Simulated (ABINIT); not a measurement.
The system is LaGaO3.

```
La Ga O
1.0
     3.91346    0.00000    0.00000
     0.00000    3.91346    0.00000
     0.00000    0.00000    3.91346
La Ga O
1 1 3
Direct
  0.50000 0.50000 0.50000
  0.00000 0.00000 0.00000
  0.50000 0.00000 0.00000
  0.00000 0.00000 0.50000
  0.00000 0.50000 0.00000
```

The cell comes from a database or a generator and needn't be the stable form of this composition.

* Program: ABINIT 10.8.3 (patched build)
* Task: single point
* Functional: PBE
* Potentials or basis: JTH PAW PBE v2.0
* Cutoff: 626 eV
* k mesh: 7 × 7 × 7
* Occupations: fermi-dirac, width 0.05 eV
* Spin: no spin polarisation

On this cell: pressure 0.6 GPa; largest force zero by symmetry; band gap on the k mesh 3.41 eV, indirect (least direct gap 3.61 eV).

The same run follows on a disturbed copy (atoms moved at random, drawn with an rms of 0.05 Å):

```
CELL_PARAMETERS angstrom
3.91346 0.00000 0.00000
0.00000 3.91346 0.00000
0.00000 0.00000 3.91346
ATOMIC_POSITIONS crystal
La 0.50649 0.50496 0.50316
Ga 0.00176 0.00611 0.00260
O 0.48973 0.00427 0.00053
O 0.99497 0.99375 0.49393
O 0.00105 0.50069 0.99862
```

What does the disturbed cell give?

The energy moves by +6.0 meV/atom; pressure 1.0 GPa; largest force 0.868 eV/Å; band gap on the k mesh 3.41 eV, indirect (least direct gap 3.61 eV).

Forces in eV/Å, atoms in the order of the input:
```
La  -0.053  0.048 -0.013
Ga  -0.469 -0.255 -0.369
O    0.860 -0.028 -0.111
O   -0.150  0.038  0.591
O   -0.188  0.197 -0.098
```

Stress tensor (GPa, compression positive):
```
 1.24 -0.01 -0.04
-0.01  0.88 -0.03
-0.04 -0.03  0.90
```

Caveats: spin-orbit coupling is left out, which moves the levels of the heavy elements; an odd mesh through Γ misses points on the zone boundary, where band edges often lie.

Timing: of two timed runs behind this (PBE single point; inputs of 5 atoms), the shorter took 62 s of wall time and the longer 8.4 min, on one thread of Arm Neoverse V1. Launch command: `abinit run.abi > log 2>&1`. The hosts were shared, so the times are rough.
